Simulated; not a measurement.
Starting structure of a cell relaxation (symmetry kept):

```cif
data_structure
_symmetry_space_group_name_H-M 'R32:H'
_symmetry_Int_Tables_number 155
_cell_length_a 6.0147
_cell_length_b 6.0147
_cell_length_c 7.2856
_cell_angle_alpha 90.000
_cell_angle_beta 90.000
_cell_angle_gamma 120.000
_cell_volume 228.25
loop_
_atom_site_label
_atom_site_type_symbol
_atom_site_symmetry_multiplicity
_atom_site_Wyckoff_symbol
_atom_site_fract_x
_atom_site_fract_y
_atom_site_fract_z
_atom_site_occupancy
Ni1 Ni 9 d 0.66667 0.58333 0.33333 1
Se1 Se 6 c 0.00000 0.00000 0.26000 1
```

Computed with DFT r2SCAN, scalar-relativistic, plane waves, PAW.

Settings: cutoff 500 eV, Γ-centred mesh 12×12×12 on the computed 5-atom cell, Gaussian smearing of 0.10 eV; no spin polarisation.

Task: What does it relax to?

Result: The volume decreases by 0.35 Å³/atom to 14.87 Å³/atom, and the energy falls by 7.7 meV/atom. Final structure:
Space group R32:H (No. 155). a = 5.978 Å, b = 5.978 Å, c = 7.206 Å, α = 90.00°, β = 90.00°, γ = 120.00°
| atom | site | symmetry | x | y | z |
| --- | --- | --- | --- | --- | --- |
| Ni | 9d | .2 | 0.6667 | 0.5806 | 0.3333 |
| Se | 6c | 3. | 0.0000 | 0.0000 | 0.2573 |

Cost: 1 run of about 18 core-minutes, on Arm Neoverse V1 (shared hosts).